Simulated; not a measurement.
# CrAgO2 under changes of volume

One of the cells (11.903 Å³/atom); the others are scaled copies at fixed shape and fractional positions:

```
Ag Cr O
1.0
     1.49250    0.86170    6.17000
    -1.49250    0.86170    6.17000
     0.00000   -1.72339    6.17000
Ag Cr O
1 1 2
Direct
  0.00000 0.00000 0.00000
  0.50000 0.50000 0.50000
  0.88810 0.88810 0.88810
  0.11190 0.11190 0.11190
```

```yaml
Program: an electronic-structure code
Functional: r2SCAN
Potentials_or_basis: built-in PAW
Cutoff: "500 eV (not typed: the program's choice for these potentials)"
k_mesh: 10 × 10 × 10
Occupations: fermi-dirac, width 0.05 eV
Spin: collinear spin, ferromagnetic start
Starting_moments: "[0.0, 3.0, 0.0, 0.0] μB"
```

```csv
volume (Å³/atom),energy over the lowest point (meV/atom),pressure (GPa),gap on the mesh (eV),largest force (eV/Å)
11.189,28.01,13.0,1.44,0.305
11.427,12.26,8.3,1.44,0.401
11.665,3.16,4.0,1.44,0.490
11.903,0.00,0.3,1.43,0.573
12.141,?,?,?,?
12.379,9.07,-6.1,1.42,0.723
12.617,20.22,-8.8,1.42,0.791
```

**Question.** What does the run at 12.141 Å³/atom give?

**Answer.** Energy over the lowest point 2.16 meV/atom; pressure -3.1 GPa; gap on the mesh 1.43 eV; largest force 0.651 eV/Å.

Worked out: A Birch-Murnaghan fit of order 3 (a polynomial in V^(-2/3)) to the other rows has its minimum at 11.92 Å³/atom with B0 = V·E''(V) = 177 GPa and B' = 4.6 at fixed shape and positions, which overstates the stiffness. It gives 2.16 meV/atom at 12.141 Å³/atom, against the run's 2.16, and -dE/dV = -3.1 GPa, against -3.1. A straight line through the other rows of the gap, of slope -0.202 eV per unit of ln V, gives 1.43 eV, against the run's 1.43.

Energies are extrapolated to zero smearing.

Caveats: the magnetic or orbital state may not be the lowest; a cell with one magnetic atom can't hold antiferromagnetic order, which such compounds often take; the PAW data sets come from PBE, with cores solved anew for the run's functional, which leaves a small shift of forces and pressure.

A mesh can miss the band edges. Spin-orbit coupling on Ag is left out.

Run times: 7 timed runs behind this (r2SCAN single point; inputs of 4 atoms) took 18 to 21 s of wall time each (median 18 s), on 2 threads of AMD EPYC 7R43 (Zen 3). Launch command: `dft run input.yaml --threads 2 --pin off --max-ram 5632MiB --backend cpu --events-out ev --progress --plain --runs-dir out`. The hosts were shared with other jobs. The program was a development build.
